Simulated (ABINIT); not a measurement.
# ZrS2 (P-3m1) in ABINIT: further runs

The runs below take ZrS2 through band structure, with r2SCAN.

Everything below comes from runs of ABINIT 10.8.3 (patched build). Logs are shortened: lines on timing, memory, paths and dates and some standing lists are left out, and cuts for length are marked. The log counts tension as positive stress, the text compression.

**The experiment to reproduce.**

“Stress-Tuned Optical Transitions in Layered 1T-MX2 (M= Hf, Zr, Sn; X= S, Se) Crystals”, 2022, arxiv:2210.12074 quotes, for a bulk crystal of ZrS2: band gap 1.68 eV (indirect).

The runs below are set against these values where they give the same quantity.

**1. Starting point**

The structure is trigonal, space group P-3m1 (No. 164). The conventional cell has a = 3.691 Å, b = 3.691 Å, c = 6.041 Å, α = 90.00°, β = 90.00°, γ = 120.00°. Around Zr (site symmetry -3m) lie 6 S at 2.57 Å. Around S (site symmetry 3m) lie 3 Zr at 2.57 Å.

The cell is a database's computed one.

**2. Band structure, r2SCAN**

run.abi

```
ndtset 2

pp_dirpath "./"
pseudos "Zr.GGA_PBE-dft.xml, S.GGA_PBE-dft.xml"

acell 3*1.0
rprim
     6.9757020403     0.0000000000     0.0000000000
    -3.4878510202     6.0411351761     0.0000000000
     0.0000000000     0.0000000000    11.4159810467
ntypat 2
znucl 40 16
natom 3
typat 1 2 2
xred
     0.0000000000     0.0000000000     0.0000000000
     0.3333333333     0.6666666667     0.2379099700
     0.6666666667     0.3333333333     0.7620900300

ecut 18.0
pawecutdg 36.0
pawovlp 30

ixc -497498
usekden 1
pawxcdev 0

occopt 3
tsmear 0.05 eV

nstep 100

iomode 3
prtwf 0
prteig 0
prtebands 0
prtden1 1
prtkden1 1

kptopt1 1
ngkpt1 6 6 4
nshiftk1 1
shiftk1 0.0 0.0 0.0
nband1 16
tolvrs1 1.0e-7

iscf2 -2
getden2 1
getkden2 1
nband2 22
nbdbuf2 4
tolwfr2 1.0e-11
kptopt2 -7
ndivsm2 8
prteig2 1
kptbounds2
     0.0000000000     0.0000000000     0.0000000000
     0.5000000000     0.0000000000     0.0000000000
     0.3333333333     0.3333333333     0.0000000000
     0.0000000000     0.0000000000     0.0000000000
     0.0000000000     0.0000000000     0.5000000000
     0.5000000000     0.0000000000     0.5000000000
     0.3333333333     0.3333333333     0.5000000000
     0.0000000000     0.0000000000     0.5000000000
```

Potentials or basis: unnamed-code PAW PBE default generated set, frozen core.

The run is started by

```console
$ mpirun --bind-to none -np 4 abinit run.abi > log 2>&1
```

run.abo:

```text
[... set-up lines left out ...]
 ETOT  1  -50.762228797522    -5.076E+01 1.951E-01 5.186E+00
 ETOT  2  -50.562352388696     1.999E-01 3.699E-03 8.491E-01
 ETOT  3  -50.563384025208    -1.032E-03 1.361E-03 1.595E-01
 ETOT  4  -50.563789360065    -4.053E-04 1.236E-03 4.193E-03
 ETOT  5  -50.563814480686    -2.512E-05 9.697E-04 2.291E-04
 ETOT  6  -50.563814799858    -3.192E-07 3.550E-04 4.754E-05
 ETOT  7  -50.563815058403    -2.585E-07 1.879E-04 1.193E-05
 ETOT  8  -50.563815178660    -1.203E-07 1.803E-04 4.068E-07
 ETOT  9  -50.563815184406    -5.746E-09 1.067E-04 9.315E-08

 At SCF step    9       nres2   =  9.32E-08 < tolvrs=  1.00E-07 =>converged.

Result for kinetic energy density :

--------------------------------------------------------------------------------
 Total kinetic energy density [Ha/Bohr^3]
)     Maximum=    1.9559E+00  at reduced coord.    0.0000    0.0000    0.0000
)     Minimum=    6.1234E-04  at reduced coord.    0.0000    0.0000    0.5000
   Integrated=    2.0037E+01
--------------------------------------------------------------------------------

 Cartesian components of stress tensor (hartree/bohr^3)
  sigma(1 1)=  2.00514528E-06  sigma(3 2)=  0.00000000E+00
  sigma(2 2)=  2.00514535E-06  sigma(3 1)=  0.00000000E+00
  sigma(3 3)=  2.39651520E-06  sigma(2 1)=  5.55641581E-14

--- !ResultsGS
iteration_state: {dtset: 1, }
comment   : Summary of ground state results
lattice_vectors:
- [  6.9757020,   0.0000000,   0.0000000, ]
- [ -3.4878510,   6.0411352,   0.0000000, ]
- [  0.0000000,   0.0000000,  11.4159810, ]
lattice_lengths: [   6.97570,    6.97570,   11.41598, ]
lattice_angles: [ 90.000,  90.000, 120.000, ] # degrees, (23, 13, 12)
lattice_volume:   4.8108267E+02
convergence: {deltae: -5.746E-09, res2:  9.315E-08, residm:  1.067E-04, diffor: null, }
etotal    :  -5.05638152E+01
entropy   :   0.00000000E+00
fermie    :   1.18255156E-01
cartesian_stress_tensor: # hartree/bohr^3
- [  2.00514528E-06,   5.55641581E-14,   0.00000000E+00, ]
- [  5.55641581E-14,   2.00514535E-06,   0.00000000E+00, ]
- [  0.00000000E+00,   0.00000000E+00,   2.39651520E-06, ]
pressure_GPa:  -6.2832E-02
xred      :
- [  0.0000E+00,   0.0000E+00,   0.0000E+00, Zr]
- [  3.3333E-01,   6.6667E-01,   2.3791E-01,  S]
- [  6.6667E-01,   3.3333E-01,   7.6209E-01,  S]
cartesian_forces: # hartree/bohr
- [ -0.00000000E+00,   5.94291226E-29,  -0.00000000E+00, ]
- [  7.72006949E-29,   1.48572807E-29,  -6.24729498E-04, ]
- [ -7.72006949E-29,  -7.42864033E-29,   6.24729498E-04, ]
force_length_stats: {min:   5.94291226E-29, max:   6.24729498E-04, mean:   4.16486332E-04, }
...

 Integrated electronic density in atomic spheres:
 ------------------------------------------------
 Atom  Sphere_radius  Integrated_density
    1        2.63806          9.92412220
    2        2.49066          5.42685681
    3        2.49066          5.42685681

================================================================================

 ----iterations are completed or convergence reached----

 Mean square residual over all n,k,spin=   69.513E-08; max=  10.670E-05
 reduced coordinates (array xred) for    3 atoms
       0.000000000000      0.000000000000      0.000000000000
       0.333333333333      0.666666666667      0.237909970000
       0.666666666667      0.333333333333      0.762090030000
 rms dE/dt=  3.3620E-03; max dE/dt=  7.1319E-03; dE/dt below (all hartree)
    1       0.000000000000      0.000000000000      0.000000000000
    2      -0.000000000000      0.000000000000      0.007131900113
    3       0.000000000000      0.000000000000     -0.007131900113

 cartesian coordinates (angstrom) at end:
    1      0.00000000000000     0.00000000000000     0.00000000000000
    2     -0.00000000001764     2.13122070733856     1.43723244924514
    3      1.84569127362720     1.06561035366928     4.60384455667074

 cartesian forces (hartree/bohr) at end:
[... 115 lines left out ...]
  3.71E-12  1.45E-12  2.59E-12  2.76E-12  6.66E-12  7.28E-12  2.44E-12  8.87E-13
  1.57E-12  6.41E-12  3.70E-12  9.10E-09  1.86E-09  2.00E-06
 -1.7683E+00 -9.3556E-01 -9.3018E-01 -9.3010E-01 -3.8791E-01 -3.3515E-01
 -6.2980E-02 -1.2831E-02 -1.2092E-02  8.6758E-02  8.8464E-02  9.2309E-02
[... 700 lines left out ...]
  6.00E-12  2.83E-12  1.79E-12  2.15E-12  2.11E-12  2.02E-12  5.54E-12  6.97E-12
  4.08E-12  4.71E-12  4.47E-12  3.56E-11  7.11E-09  1.29E-08
 -1.7683E+00 -9.3557E-01 -9.3018E-01 -9.3010E-01 -3.8087E-01 -3.4582E-01
 -2.8528E-02 -1.3077E-02 -1.1051E-02  3.6850E-02  8.3237E-02  8.4854E-02
  1.6344E-01  1.6426E-01  2.1051E-01  2.9773E-01  3.0014E-01  3.4952E-01
  3.9952E-01  4.5045E-01  4.7200E-01  4.7477E-01
 Non-SCF case, kpt   91 (  0.00000  0.00000  0.50000), residuals and eigenvalues=
  3.72E-12  3.06E-12  1.92E-12  4.33E-12  4.52E-12  2.77E-12  1.49E-12  7.37E-12
  7.13E-12  1.11E-12  2.35E-12  2.78E-12  4.49E-12  4.58E-12  5.09E-12  6.65E-12
  3.97E-12  1.90E-12  8.35E-12  1.02E-11  2.07E-09  1.48E-08
 -1.7683E+00 -9.3560E-01 -9.3007E-01 -9.3007E-01 -3.8131E-01 -3.4577E-01
 -2.8990E-02 -1.1311E-02 -1.1311E-02  3.4730E-02  8.6113E-02  8.6113E-02
  1.6271E-01  1.6271E-01  2.0976E-01  3.0068E-01  3.0068E-01  3.4615E-01
  3.9839E-01  4.4948E-01  4.7298E-01  4.7298E-01

Result for kinetic energy density :

--------------------------------------------------------------------------------
 Total kinetic energy density [Ha/Bohr^3]
)     Maximum=    1.9559E+00  at reduced coord.    0.0000    0.0000    0.0000
)     Minimum=    6.1234E-04  at reduced coord.    0.0000    0.0000    0.5000
   Integrated=    2.0037E+01
--------------------------------------------------------------------------------

--- !ResultsGS
iteration_state: {dtset: 2, }
comment   : Summary of ground state results
lattice_vectors:
- [  6.9757020,   0.0000000,   0.0000000, ]
- [ -3.4878510,   6.0411352,   0.0000000, ]
- [  0.0000000,   0.0000000,  11.4159810, ]
lattice_lengths: [   6.97570,    6.97570,   11.41598, ]
lattice_angles: [ 90.000,  90.000, 120.000, ] # degrees, (23, 13, 12)
lattice_volume:   4.8108267E+02
convergence: {deltae:  0.000E+00, res2:  0.000E+00, residm:  9.965E-12, diffor:  0.000E+00, }
etotal    :  -5.05638152E+01
entropy   :   0.00000000E+00
fermie    :   1.18255156E-01
cartesian_stress_tensor: null
pressure_GPa: null
xred      :
- [  0.0000E+00,   0.0000E+00,   0.0000E+00, Zr]
- [  3.3333E-01,   6.6667E-01,   2.3791E-01,  S]
- [  6.6667E-01,   3.3333E-01,   7.6209E-01,  S]
cartesian_forces: null
force_length_stats: {min: null, max: null, mean: null, }
...

 Integrated electronic density in atomic spheres:
 ------------------------------------------------
 Atom  Sphere_radius  Integrated_density
    1        2.63806          9.92412220
    2        2.49066          5.42685681
    3        2.49066          5.42685681

================================================================================

 ----iterations are completed or convergence reached----

 Mean square residual over all n,k,spin=   43.666E-13; max=  99.646E-13
 reduced coordinates (array xred) for    3 atoms
       0.000000000000      0.000000000000      0.000000000000
       0.333333333333      0.666666666667      0.237909970000
       0.666666666667      0.333333333333      0.762090030000

 cartesian coordinates (angstrom) at end:
    1      0.00000000000000     0.00000000000000     0.00000000000000
    2     -0.00000000001764     2.13122070733856     1.43723244924514
    3      1.84569127362720     1.06561035366928     4.60384455667074
 length scales=  1.000000000000  1.000000000000  1.000000000000 bohr
              =  0.529177210544  0.529177210544  0.529177210544 angstroms
 Eigenvalues (hartree) for nkpt=  91  k points:
 kpt#   1, nband= 22, wtk=  1.00000, kpt=  0.0000  0.0000  0.0000 (reduced coord)
  -1.76832   -0.93558   -0.93007   -0.93007   -0.38835   -0.33503   -0.06355   -0.01236
  -0.01236    0.08975    0.08975    0.09198    0.16367    0.16367    0.19673    0.28997
   0.28997    0.33231    0.33393    0.46677    0.46677    0.55157
 kpt#   2, nband= 22, wtk=  1.00000, kpt=  0.0333  0.0000  0.0000 (reduced coord)
  -1.76831   -0.93556   -0.93018   -0.93010   -0.38791   -0.33515   -0.06298   -0.01283
  -0.01209    0.08676    0.08846    0.09231    0.16441    0.16521    0.19707    0.28780
   0.28971    0.33577    0.33629    0.46601    0.46844    0.55036
 kpt#   3, nband= 22, wtk=  1.00000, kpt=  0.0667  0.0000  0.0000 (reduced coord)
  -1.76829   -0.93549   -0.93049   -0.93016   -0.38663   -0.33551   -0.06128   -0.01415
  -0.01131    0.07858    0.08496    0.09310    0.16595    0.16945    0.19818    0.28315
   0.28904    0.34123    0.34620    0.46399    0.47337    0.54589
 kpt#   4, nband= 22, wtk=  1.00000, kpt=  0.1000  0.0000  0.0000 (reduced coord)
  -1.76825   -0.93538   -0.93100   -0.93027   -0.38453   -0.33608   -0.05849   -0.01602
  -0.01008    0.06687    0.08003    0.09383    0.16709    0.17553    0.20020    0.27866
   0.28821    0.34963    0.35954    0.46138    0.48129    0.53643
 kpt#   5, nband= 22, wtk=  1.00000, kpt=  0.1333  0.0000  0.0000 (reduced coord)
[... 333 lines left out ...]
  -0.00921    0.04898    0.06525    0.07581    0.16864    0.17221    0.21625    0.28266
   0.29576    0.36968    0.40841    0.45352    0.46550    0.49140
 kpt#  89, nband= 22, wtk=  1.00000, kpt=  0.0392  0.0392  0.5000 (reduced coord)
  -1.76829   -0.93550   -0.93051   -0.93017   -0.37957   -0.34596   -0.02717   -0.01744
  -0.01031    0.04220    0.07562    0.08126    0.16553    0.16798    0.21274    0.29077
   0.29850    0.35806    0.40291    0.45234    0.46931    0.48075
 kpt#  90, nband= 22, wtk=  1.00000, kpt=  0.0196  0.0196  0.5000 (reduced coord)
  -1.76831   -0.93557   -0.93018   -0.93010   -0.38087   -0.34582   -0.02853   -0.01308
  -0.01105    0.03685    0.08324    0.08485    0.16344    0.16426    0.21051    0.29773
   0.30014    0.34952    0.39952    0.45045    0.47200    0.47477
 kpt#  91, nband= 22, wtk=  1.00000, kpt=  0.0000  0.0000  0.5000 (reduced coord)
  -1.76832   -0.93560   -0.93007   -0.93007   -0.38131   -0.34577   -0.02899   -0.01131
  -0.01131    0.03473    0.08611    0.08611    0.16271    0.16271    0.20976    0.30068
   0.30068    0.34615    0.39839    0.44948    0.47298    0.47298

== END DATASET(S) ==============================================================
================================================================================

 -outvars: echo values of variables after computation  --------
            acell      1.0000000000E+00  1.0000000000E+00  1.0000000000E+00 Bohr
           etotal1    -5.0563815184E+01
            fcart1    -0.0000000000E+00  5.9429122611E-29 -0.0000000000E+00
                       7.7200694858E-29  1.4857280653E-29 -6.2472949842E-04
                      -7.7200694858E-29 -7.4286403264E-29  6.2472949842E-04
            rprim      6.9757020403E+00  0.0000000000E+00  0.0000000000E+00
                      -3.4878510202E+00  6.0411351761E+00  0.0000000000E+00
                       0.0000000000E+00  0.0000000000E+00  1.1415981047E+01
           strten1     2.0051452776E-06  2.0051453459E-06  2.3965151964E-06
                       0.0000000000E+00  0.0000000000E+00  5.5564158075E-14
           xangst      0.0000000000E+00  0.0000000000E+00  0.0000000000E+00
                      -1.7639701785E-11  2.1312207073E+00  1.4372324492E+00
                       1.8456912736E+00  1.0656103537E+00  4.6038445567E+00
             xred      0.0000000000E+00  0.0000000000E+00  0.0000000000E+00
                       3.3333333333E-01  6.6666666667E-01  2.3790997000E-01
                       6.6666666667E-01  3.3333333333E-01  7.6209003000E-01
 Calculation completed.
```

Wall time 99 s (4 MPI ranks of Arm Neoverse V1, shared host); peak memory 1 GiB.

What came out:

* Free energy: -1375.9115 eV
* Pressure: -0.1 GPa
* Largest force: 0.032 eV/Å
* Band gap on the k mesh: 1.38 eV, indirect (least direct gap 1.95 eV)
* Band gap along the path: 1.34 eV, indirect (least direct gap 1.95 eV)

Forces in eV/Å, atoms in the order of the input:
```
Zr   0.000  0.000  0.000
S    0.000  0.000 -0.032
S    0.000  0.000  0.032
```

Levels at the corners of the path, in eV from the valence-band top:
```csv
point,band 9,band 10,band 11,band 12,band 13,band 14,band 15,band 16
Γ,-2.89,-0.11,-0.11,-0.05,1.90,1.90,2.80,5.34
M,-2.55,-2.38,-1.70,-1.23,1.50,3.60,3.89,6.02
K,-3.35,-2.02,-2.02,-1.47,2.54,3.54,3.54,5.33
Γ,-2.89,-0.11,-0.11,-0.05,1.90,1.90,2.80,5.34
A,-2.86,-1.61,-0.21,-0.21,1.87,1.87,3.15,5.63
L,-2.67,-2.25,-1.03,-0.82,1.34,3.59,3.89,5.63
H,-3.10,-1.91,-1.80,-1.80,2.64,3.30,3.30,5.83
A,-2.86,-1.61,-0.21,-0.21,1.87,1.87,3.15,5.63
```

Caveat: totals of a meta-GGA on PAW files have another zero than those of a GGA; the PAW data sets were made with another functional, which shifts forces and pressure a little; the atomic spheres overlap.

**3. Band structure, r2SCAN**

run.abi: that of step 2 with these lines changed.

```diff
@@ -3,3 +3,3 @@
 pp_dirpath "./"
-pseudos "Zr.GGA_PBE-dft.xml, S.GGA_PBE-dft.xml"
+pseudos "Zr.GGA_PBE-JTH.xml, S.GGA_PBE-JTH.xml"
 
@@ -19,5 +19,4 @@
 
-ecut 18.0
-pawecutdg 36.0
-pawovlp 30
+ecut 24.0
+pawecutdg 46.0
```

Potentials or basis: JTH PAW PBE v2.0.

The run is started by

```console
$ mpirun --bind-to none -np 4 abinit run.abi > log 2>&1
```

Wall time 97 s (4 MPI ranks of Arm Neoverse V1, shared host); peak memory 0.64 GiB.

Results (log left out):

```
Free energy                                           : -1374.9828 eV
Pressure                                              : 0.0 GPa
Largest force                                         : 0.052 eV/Å
Band gap on the k mesh                                : 1.38 eV, indirect (least direct gap 1.95 eV)
Band gap along the path                               : 1.33 eV, indirect (least direct gap 1.95 eV)
Valence electrons inside the program's atomic spheres : Zr 8.86; S 3.61
```

Forces on the atoms (eV/Å):
```
Zr   0.000  0.000  0.000
S    0.000  0.000 -0.052
S    0.000  0.000  0.052
```

Levels at the corners of the path, in eV from the valence-band top:
```
point  band 8  band 9  band 10  band 11  band 12  band 13  band 14  band 15  band 16  band 17
    Γ   -2.89   -2.89    -0.11    -0.11    -0.05     1.90     1.90     2.79     5.33     5.33
    M   -2.64   -2.55    -2.38    -1.70    -1.23     1.50     3.60     3.89     6.01     6.32
    K   -3.35   -3.35    -2.02    -2.02    -1.47     2.54     3.53     3.53     5.33     5.33
    Γ   -2.89   -2.89    -0.11    -0.11    -0.05     1.90     1.90     2.79     5.33     5.33
    A   -2.86   -2.86    -1.61    -0.21    -0.21     1.87     1.87     3.15     5.62     5.62
    L   -3.15   -2.67    -2.25    -1.03    -0.82     1.33     3.59     3.89     5.62     6.36
    H   -3.47   -3.10    -1.91    -1.80    -1.80     2.64     3.29     3.29     5.83     5.83
    A   -2.86   -2.86    -1.61    -0.21    -0.21     1.87     1.87     3.15     5.62     5.62
```

Caveat: totals of a meta-GGA on PAW files have another zero than those of a GGA; the PAW data sets were made with another functional, which shifts forces and pressure a little.

(Continued in part 2 of 2.)
